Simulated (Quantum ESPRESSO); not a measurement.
# AgAu (C2/m) in Quantum ESPRESSO: notebook

The runs below take AgAu through relaxation of the atoms, with PBEsol.

Program: Quantum ESPRESSO 7.5. These are calculated values, not measurements. Logs are shortened: lines on timing, memory, paths and dates and some standing lists are left out, and cuts for length are marked.

## 1. Starting point

The structure is monoclinic, space group C2/m (No. 12). Conventional cell: a = 5.049 Å, b = 2.799 Å, c = 5.021 Å, α = 90.00°, β = 109.58°, γ = 90.00°. Au (site symmetry 2/m) is surrounded by 6 Au at 2.80 to 2.89 Å and 6 Ag at 2.87 to 2.90 Å. Around Ag (site symmetry 2/m) lie 6 Ag at 2.80 to 2.89 Å and 6 Au at 2.87 to 2.90 Å.

The cell comes from a database or a generator and needn't be the stable form of this composition.

## 2. Relaxation of the atoms, PBEsol, 16.71 Å³/atom

Input file pw.in:

```
&CONTROL
  calculation = 'relax'
  prefix = 'pwscf'
  outdir = './tmp'
  pseudo_dir = './pseudo'
  tprnfor = .true.
  tstress = .true.
  disk_io = 'low'
  nstep = 40
  forc_conv_thr = 0.0004
  etot_conv_thr = 1d-05
/
&SYSTEM
  ibrav = 0
  nat = 2
  ntyp = 2
  ecutwfc = 56
  ecutrho = 448
  nbnd = 22
  occupations = 'smearing'
  smearing = 'fd'
  degauss = 0.00367493
/
&ELECTRONS
  conv_thr = 4d-10
  electron_maxstep = 120
  mixing_beta = 0.5
/
&IONS
  ion_dynamics = 'bfgs'
/
ATOMIC_SPECIES
Au   196.9666 au_pbesol_v1.uspp.F.UPF
Ag   107.8682 ag_pbesol_v1.4.uspp.F.UPF
CELL_PARAMETERS angstrom
   1.3992843524    0.8415387474    4.7306410783
  -1.3992843524    0.8415387474    4.7306410783
   0.0000000000   -1.6830774949    4.7306410783
ATOMIC_POSITIONS angstrom
Au     0.0000000000   -0.0000000001    7.0959616174
Ag     0.0000000000    0.0000000000    0.0000000000
K_POINTS automatic
6 6 6 0 0 0
```

Potentials or basis: GBRV 1.5 PBEsol.

Started as:

```console
$ OMP_NUM_THREADS=1 mpirun -n 2 pw.x -nk 2 -in pw.in > pw.out
```

pw.out:

```text
This program is part of the open-source Quantum ESPRESSO suite
     for quantum simulation of materials; please cite
[... 6 lines left out ...]
     using ibrav=0 with symmetry is DISCOURAGED, use correct ibrav instead

     K-points division:     npool     =       2
     Subspace diagonalization in iterative solution of the eigenvalue problem:
     a serial algorithm will be used

     G-vector sticks info
     --------------------
     sticks:   dense  smooth     PW     G-vecs:    dense   smooth      PW
     Sum        1705     863    279                36115    12739    2431

     Using Slab Decomposition

     bravais-lattice index     =            0
     lattice parameter (alat)  =       9.4572  a.u.
     unit-cell volume          =     225.5527 (a.u.)^3
     number of atoms/cell      =            2
     number of atomic types    =            2
     number of electrons       =        30.00
     number of Kohn-Sham states=           22
     kinetic-energy cutoff     =      56.0000  Ry
     charge density cutoff     =     448.0000  Ry
     scf convergence threshold =      4.0E-10
     mixing beta               =       0.5000
     number of iterations used =            8  plain     mixing
     energy convergence thresh.=      1.0E-05
     force convergence thresh. =      4.0E-04
     Exchange-correlation= SLA  PW   PSX  PSC
                           (   1   4  10   8   0   0   0)
     nstep                     =           40

     celldm(1)=   9.457159  celldm(2)=   0.000000  celldm(3)=   0.000000
     celldm(4)=   0.000000  celldm(5)=   0.000000  celldm(6)=   0.000000

     crystal axes: (cart. coord. in units of alat)
               a(1) = (   0.279605   0.168156   0.945275 )
               a(2) = (  -0.279605   0.168156   0.945275 )
               a(3) = (   0.000000  -0.336312   0.945275 )

     reciprocal axes: (cart. coord. in units 2 pi/alat)
               b(1) = (  1.788240  0.991143  0.352631 )
               b(2) = ( -1.788240  0.991143  0.352631 )
               b(3) = (  0.000000 -1.982287  0.352631 )

     PseudoPot. # 1 for Au read from file:
     au_pbesol_v1.uspp.F.UPF
     Pseudo is Ultrasoft + core correction, Zval = 11.0
     Generated by new atomic code, or converted to UPF format
     Using radial grid of  985 points,  7 beta functions with:
                l(1) =   0
                l(2) =   0
                l(3) =   1
                l(4) =   1
                l(5) =   2
                l(6) =   2
                l(7) =   3
     Q(r) pseudized with  6 coefficients,  rinner =    1.900   1.900   1.900
                                                       1.900   1.900   1.900
                                                       1.900

     PseudoPot. # 2 for Ag read from file:
     ag_pbesol_v1.4.uspp.F.UPF
     Pseudo is Ultrasoft + core correction, Zval = 19.0
     Generated by new atomic code, or converted to UPF format
     Using radial grid of  887 points,  6 beta functions with:
                l(1) =   0
                l(2) =   0
                l(3) =   1
                l(4) =   1
                l(5) =   2
                l(6) =   2
     Q(r) pseudized with  6 coefficients,  rinner =    1.300   1.300   1.300
                                                       1.300   1.300

     atomic species   valence    mass     pseudopotential
     Au               11.00   196.96660     Au( 1.00)
     Ag               19.00   107.86820     Ag( 1.00)

      4 Sym. Ops., with inversion, found

   Cartesian axes

     site n.     atom                  positions (alat units)
         1        Au     tau(   1) = (   0.0000000  -0.0000000   1.4179125  )
         2        Ag     tau(   2) = (   0.0000000   0.0000000   0.0000000  )

     number of k points=    68  Fermi-Dirac smearing, width (Ry)=  0.0037
                       cart. coord. in units 2pi/alat
        k(    1) = (   0.0000000   0.0000000   0.0000000), wk =   0.0092593
        k(    2) = (   0.0000000  -0.3303811   0.0587718), wk =   0.0185185
        k(    3) = (   0.0000000  -0.6607622   0.1175437), wk =   0.0185185
        k(    4) = (   0.0000000   0.9911433  -0.1763155), wk =   0.0092593
        k(    5) = (  -0.2980400   0.1651905   0.0587718), wk =   0.0370370
        k(    6) = (  -0.2980400  -0.1651905   0.1175437), wk =   0.0370370
[... 60 lines left out ...]
        k(   67) = (   0.0000000  -1.6519055  -0.2350874), wk =   0.0185185
        k(   68) = (   0.0000000   0.0000000  -0.5289466), wk =   0.0092593

     Dense  grid:    36115 G-vectors     FFT dimensions: (  64,  64,  64)

     Smooth grid:    12739 G-vectors     FFT dimensions: (  45,  45,  45)

     Check: negative core charge=   -0.000002

     Initial potential from superposition of free atoms

     starting charge      29.4998, renormalised to      30.0000
     Starting wfcs are   22 randomized atomic wfcs

     Self-consistent Calculation

     iteration #  1     ecut=    56.00 Ry     beta= 0.50
     Davidson diagonalization with overlap
     ethr =  1.00E-02,  avg # of iterations =  5.0

     total energy              =    -410.02402281 Ry
     estimated scf accuracy    <       0.82366843 Ry

     iteration #  2     ecut=    56.00 Ry     beta= 0.50
     Davidson diagonalization with overlap
     ethr =  2.75E-03,  avg # of iterations =  2.0

     total energy              =    -410.26135145 Ry
     estimated scf accuracy    <       0.18988223 Ry

     iteration #  3     ecut=    56.00 Ry     beta= 0.50
     Davidson diagonalization with overlap
     ethr =  6.33E-04,  avg # of iterations =  2.2
[... 36 lines left out ...]
     total energy              =    -410.30334113 Ry
     estimated scf accuracy    <       0.00000007 Ry

     iteration #  9     ecut=    56.00 Ry     beta= 0.50
     Davidson diagonalization with overlap
     ethr =  2.42E-10,  avg # of iterations =  2.0

     total energy              =    -410.30334114 Ry
     estimated scf accuracy    <          5.7E-10 Ry

     iteration # 10     ecut=    56.00 Ry     beta= 0.50
     Davidson diagonalization with overlap
     ethr =  1.89E-12,  avg # of iterations =  3.4

     End of self-consistent calculation

          k = 0.0000 0.0000 0.0000 (  1617 PWs)   bands (ev):

   -75.1503 -38.6401 -38.5885 -38.5773   7.5017   9.8593  11.6765  11.7860
    11.8730  12.1078  12.1750  13.1522  13.3210  14.3199  14.3874  15.8320
    20.0586  31.3004  32.2479  34.3407  35.2121  35.5671

          k = 0.0000-0.3304 0.0588 (  1607 PWs)   bands (ev):

   -75.1473 -38.6369 -38.6094 -38.5959   8.3091  10.3499  11.4413  11.5471
    12.1225  12.3820  12.5469  12.7807  13.0035  13.4844  14.2145  17.7642
    20.5074  29.0859  31.7192  33.4098  33.4640  33.9653

          k = 0.0000-0.6608 0.1175 (  1607 PWs)   bands (ev):

   -75.1414 -38.6758 -38.6281 -38.6107   9.8087  10.6598  11.3005  11.3964
    11.9706  12.1893  12.7498  13.2521  13.8580  13.9057  14.2634  19.4469
    22.6242  23.7115  27.0663  31.8837  32.3464  33.1559

          k = 0.0000 0.9911-0.1763 (  1592 PWs)   bands (ev):
[... 11 lines left out ...]
          k =-0.2980-0.1652 0.1175 (  1609 PWs)   bands (ev):

   -75.1465 -38.6358 -38.6263 -38.5877   8.4320  10.4121  11.6287  11.7977
    12.0947  12.2169  12.3314  12.5937  13.1393  13.2513  14.3400  17.3082
    21.1344  30.9092  31.6521  31.9778  33.0453  33.2646

          k =-0.2980-0.4956 0.1763 (  1592 PWs)   bands (ev):

   -75.1421 -38.6581 -38.6298 -38.6161   9.7765  11.0367  11.1705  11.3496
    11.6989  12.1076  12.5754  13.1629  13.2097  14.0285  14.2819  18.2994
    23.1737  26.1188  28.9987  29.2474  30.9668  34.1224

          k =-0.2980 1.1563-0.1175 (  1593 PWs)   bands (ev):

   -75.1376 -38.6912 -38.6434 -38.6235  10.7290  11.0411  11.1000  11.1556
    11.7463  11.8751  13.0931  13.4626  13.7161  14.1415  16.5350  20.3913
    20.5182  25.6061  27.0157  27.2018  28.3073  29.8500

          k =-0.2980 0.8260-0.0588 (  1589 PWs)   bands (ev):

   -75.1376 -38.6912 -38.6434 -38.6235  10.5740  10.8803  11.1597  11.5362
    11.7214  11.9818  12.8585  13.3290  13.5738  14.3517  16.3843  20.7133
    22.2486  23.8546  25.1610  27.0653  28.5146  31.7606

          k =-0.2980 0.4956 0.0000 (  1592 PWs)   bands (ev):

   -75.1421 -38.6581 -38.6298 -38.6161   9.6599  11.0302  11.1266  11.4422
    11.8949  12.1786  12.5711  12.7971  13.0629  14.1039  14.3541  20.5101
    20.5958  26.6550  28.2949  29.1926  30.6059  35.5471

          k =-0.5961 0.3304 0.1175 (  1599 PWs)   bands (ev):

   -75.1389 -38.7039 -38.6269 -38.6063  10.0363  10.8141  11.3204  11.3788
    12.0921  12.2241  12.6262  13.1283  13.7806  13.9293  14.1898  19.6733
    22.9751  24.2608  27.7805  30.9131  32.1271  32.4312

          k =-0.5961-0.0000 0.1763 (  1602 PWs)   bands (ev):

   -75.1404 -38.6897 -38.6286 -38.6009   9.8740  11.0508  11.2323  11.4006
    11.7513  12.1837  12.5612  13.0858  13.1523  14.0263  14.2358  18.4425
    23.2700  26.7283  28.7386  28.9750  31.4768  34.3767

          k =-0.5961-0.3304 0.2351 (  1592 PWs)   bands (ev):

   -75.1389 -38.7038 -38.6268 -38.6063   9.7029  10.3590  10.6055  12.0221
    12.1474  12.9503  13.1622  13.3698  13.7602  14.0236  14.4122  17.9333
    23.9702  25.2154  26.5660  28.6431  32.1909  34.0795

          k =-0.5961 1.3215-0.0588 (  1581 PWs)   bands (ev):

   -75.1359 -38.7146 -38.6375 -38.6206  10.1964  10.3322  10.6052  11.6990
    12.2852  12.7325  13.1003  13.7775  14.0098  14.4253  16.4657  19.2802
    22.1964  23.8680  25.2789  27.3172  30.6005  31.7742

          k =-0.5961 0.9911 0.0000 (  1587 PWs)   bands (ev):

   -75.1345 -38.7042 -38.6673 -38.6196  10.6930  11.0572  11.1353  11.3575
    11.9519  12.1973  12.9928  13.1848  13.8446  14.2671  19.1799  20.6230
    21.2829  22.9813  24.3766  26.7098  27.9088  31.0879

          k =-0.5961 0.6608 0.0588 (  1588 PWs)   bands (ev):

   -75.1359 -38.7147 -38.6375 -38.6208  10.6460  10.8805  11.1469  11.5585
    11.7611  12.0527  12.8752  13.2789  13.5990  14.3347  16.3897  21.3883
    22.3325  24.0867  25.5793  26.4360  27.6455  32.2739

          k = 0.8941-0.4956-0.1763 (  1594 PWs)   bands (ev):
[... 29 lines left out ...]
          k =-0.0000-0.0000 0.1763 (  1595 PWs)   bands (ev):

   -75.1503 -38.6402 -38.5885 -38.5772   7.6959   9.9041  11.7211  11.7903
    11.8677  12.1529  12.2428  13.1266  13.2839  14.1983  14.2688  14.6609
    21.6190  31.4805  32.3495  34.3275  34.7726  35.5802

          k =-0.0000-0.3304 0.2351 (  1600 PWs)   bands (ev):

   -75.1473 -38.6371 -38.6093 -38.5959   8.6111  10.4785  11.3150  11.5468
    12.3394  12.5190  12.5253  12.6475  12.7139  13.4955  13.8946  16.1796
    23.0585  28.7736  32.9951  33.2279  33.8173  34.0743

          k =-0.0000 1.3215-0.0588 (  1605 PWs)   bands (ev):

   -75.1414 -38.6758 -38.6281 -38.6107   9.9331  10.7543  10.8445  11.5156
    12.0192  12.5814  12.8710  13.2871  13.7080  13.8902  14.2343  17.7442
    22.7666  25.9851  28.4932  30.8027  31.4182  33.8049

          k =-0.0000 0.9911 0.0000 (  1589 PWs)   bands (ev):

   -75.1385 -38.7078 -38.6245 -38.6180   9.8481  10.4292  10.6334  11.5138
    12.5581  12.5701  13.1408  13.7485  13.9145  14.8494  17.0734  17.7996
    20.8569  23.7243  25.9509  29.6075  30.0106  33.1141

          k =-0.0000 0.6608 0.0588 (  1604 PWs)   bands (ev):

   -75.1414 -38.6757 -38.6280 -38.6106   9.5882  10.3924  10.9800  11.8384
    12.1044  12.4184  12.7069  13.3681  13.8013  14.0617  14.3639  20.1988
    21.4019  24.4122  25.7042  30.4655  32.6412  34.7599

          k =-0.2980 0.4956 0.1763 (  1598 PWs)   bands (ev):
[... 95 lines left out ...]
          k = 0.8941 0.4956-0.1763 (  1587 PWs)   bands (ev):

   -75.1351 -38.7423 -38.6239 -38.6139   9.7644  10.0841  10.2804  11.7823
    12.0621  13.5605  13.9193  14.1414  14.1588  14.9336  16.6530  18.1416
    20.5071  24.1246  26.4659  27.3737  31.3501  33.2791

          k = 0.8941 0.1652-0.1175 (  1600 PWs)   bands (ev):

   -75.1351 -38.7320 -38.6300 -38.6186  10.3674  10.5389  10.7924  11.7741
    12.2910  12.4993  12.6228  13.5103  13.6331  14.5471  16.6985  20.8322
    22.3844  23.9286  24.9362  25.9537  29.2632  33.0271

          k = 0.5961 0.0000 0.0000 (  1610 PWs)   bands (ev):

   -75.1404 -38.6897 -38.6286 -38.6009   9.8020  11.0973  11.2089  11.4542
    11.8387  12.2970  12.5556  12.6991  12.9955  14.1140  14.3132  20.6391
    20.7109  27.0339  28.2881  29.4968  30.5855  35.6139

          k = 0.5961-0.3304 0.0588 (  1599 PWs)   bands (ev):

   -75.1389 -38.7039 -38.6268 -38.6063   9.7974  10.5317  10.9664  12.0289
    12.1302  12.2926  12.7035  13.2845  13.7877  13.9728  14.2957  20.3473
    21.7083  25.0978  26.4349  29.4867  32.3738  33.9792

          k = 0.5961-0.6608 0.1175 (  1587 PWs)   bands (ev):

   -75.1359 -38.7147 -38.6375 -38.6207  10.3448  10.5624  10.7723  11.6794
    12.4111  12.4976  12.6588  13.5159  13.6943  14.4510  16.3028  20.9120
    22.4690  24.0876  24.8816  25.7891  29.0912  33.1155

          k = 0.5961 0.9911-0.1763 (  1588 PWs)   bands (ev):
[... 113 lines left out ...]
          k = 0.0000-1.6519-0.2351 (  1613 PWs)   bands (ev):

   -75.1473 -38.6372 -38.6094 -38.5959   9.1703  10.4886  11.3274  11.4417
    11.9645  11.9975  12.6375  12.8123  13.0242  13.7548  14.0781  14.3440
    27.0517  28.7283  29.9803  32.3526  33.0367  34.5739

          k = 0.0000 0.0000-0.5289 (  1598 PWs)   bands (ev):

   -75.1503 -38.6406 -38.5885 -38.5772   8.5047  10.0613  11.8615  11.9111
    11.9862  11.9942  12.3016  12.5024  13.1241  13.1993  13.7382  13.8189
    27.3733  28.0869  32.2199  33.7980  36.0928  36.8047

     the Fermi energy is    16.7038 ev

!    total energy              =    -410.30334114 Ry
     estimated scf accuracy    <          1.3E-11 Ry
     smearing contrib. (-TS)   =      -0.00049266 Ry
     internal energy E=F+TS    =    -410.30284849 Ry

     The total energy is F=E-TS. E is the sum of the following terms:
     one-electron contribution =    -134.05586956 Ry
     hartree contribution      =      90.51176158 Ry
     xc contribution           =     -90.70362318 Ry
     ewald contribution        =    -276.05511733 Ry

     convergence has been achieved in  10 iterations

     Forces acting on atoms (cartesian axes, Ry/au):

     atom    1 type  1   force =     0.00000000    0.00000000    0.00000000
     atom    2 type  2   force =     0.00000000    0.00000000    0.00000000

     Total force =     0.000000     Total SCF correction =     0.000000

     Computing stress (Cartesian axis) and pressure

          total   stress  (Ry/bohr**3)                   (kbar)     P=       10.31
   0.00002913   0.00000000  -0.00000000            4.28        0.00       -0.00
   0.00000000   0.00016238  -0.00004192            0.00       23.89       -6.17
  -0.00000000  -0.00004192   0.00001870           -0.00       -6.17        2.75

     BFGS Geometry Optimization
     Energy error            =      0.0E+00 Ry
     Gradient error          =      0.0E+00 Ry/Bohr

     bfgs converged in   1 scf cycles and   0 bfgs steps
     (criteria: energy <  1.0E-05 Ry, force <  4.0E-04 Ry/Bohr)

     End of BFGS Geometry Optimization

     Final energy             =    -410.3033411443 Ry
Begin final coordinates

ATOMIC_POSITIONS (angstrom)
Au               0.0000000000       -0.0000000001        7.0959616174
Ag               0.0000000000        0.0000000000        0.0000000000
End final coordinates

=------------------------------------------------------------------------------=
   JOB DONE.
=------------------------------------------------------------------------------=
```

Wall time 42 s (2 MPI ranks of Arm Neoverse V2, shared host); peak memory 0.38 GiB.

Results:

* Free energy: -5582.4613 eV
* Pressure after relaxing: 1.0 GPa
* Band gap on the k mesh: none (metal or under the smearing width)

Caveat: the k mesh is coarse (spacing up to 0.43 Å⁻¹), so the values aren't converged; the relaxation stopped at its first step, so nothing moved.

## 3. Relaxation of the atoms, PBEsol, 17.06 Å³/atom

pw.in, as its differences from that of step 2:

```diff
@@ -35,4 +35,4 @@
 CELL_PARAMETERS angstrom
-   1.3992843524    0.8415387474    4.7306410783
-  -1.3992843524    0.8415387474    4.7306410783
+   1.4284361098    0.8415387474    4.7306410783
+  -1.4284361098    0.8415387474    4.7306410783
    0.0000000000   -1.6830774949    4.7306410783
```

Potentials or basis: GBRV 1.5 PBEsol.

Started as:

```console
$ OMP_NUM_THREADS=1 mpirun -n 2 pw.x -nk 2 -in pw.in > pw.out
```

Wall time 46 s (2 MPI ranks of Arm Neoverse V2, shared host); peak memory 0.4 GiB.

It converged, with:

```yaml
Free_energy: -5582.4576 eV
Pressure_after_relaxing: -2.0 GPa
Band_gap_on_the_k_mesh: none (metal or under the smearing width)
```

Caveat: the k mesh is coarse (spacing up to 0.43 Å⁻¹), so the values aren't converged; the relaxation stopped at its first step, so nothing moved.
